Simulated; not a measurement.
## CuO: equation of state with PBE

The system is CuO.

```
Cu O
1.0
     0.00000   -2.11656   -2.11656
    -2.11656    0.00000   -2.11656
     2.11656    2.11656   -4.23312
Cu O
2 2
Direct
  0.50389 0.47699 0.48801
  0.00389 0.97699 0.98801
  0.74611 0.77301 0.76199
  0.24611 0.27301 0.26199
```

The cell comes from a database or a generator and needn't be the stable form of this composition.

```yaml
Program: an electronic-structure code
Task: equation of state
Functional: PBE
Potentials_or_basis: NC
Cutoff: 1252 eV
Density_cutoff: 5007 eV
k_mesh: 10 × 10 × 6
Occupations: fermi-dirac, width 0.05 eV
Spin: no spin polarisation
```

```json
{
  "Equilibrium volume": "9.77 Å³/atom",
  "Bulk modulus at fixed shape and positions": "170 GPa",
  "Pressure derivative of the bulk modulus": "4.7"
}
```

Energy against volume, from the lowest point:
| volume (Å³/atom) | energy (meV/atom) |
| --- | --- |
| 8.913 | 47.43 |
| 9.103 | 27.51 |
| 9.292 | 13.38 |
| 9.482 | 4.44 |
| 9.671 | 0.14 |
| 9.861 | 0.00 |
| 10.051 | 3.58 |

All runs of the series together: 7 min on 2 threads of Arm Neoverse V2 (shared host).

Caveat: the cell was scaled at fixed shape and fractional positions, which overstates the stiffness of a crystal with free parameters, most of all of layers and chains; the run has no spin polarisation.
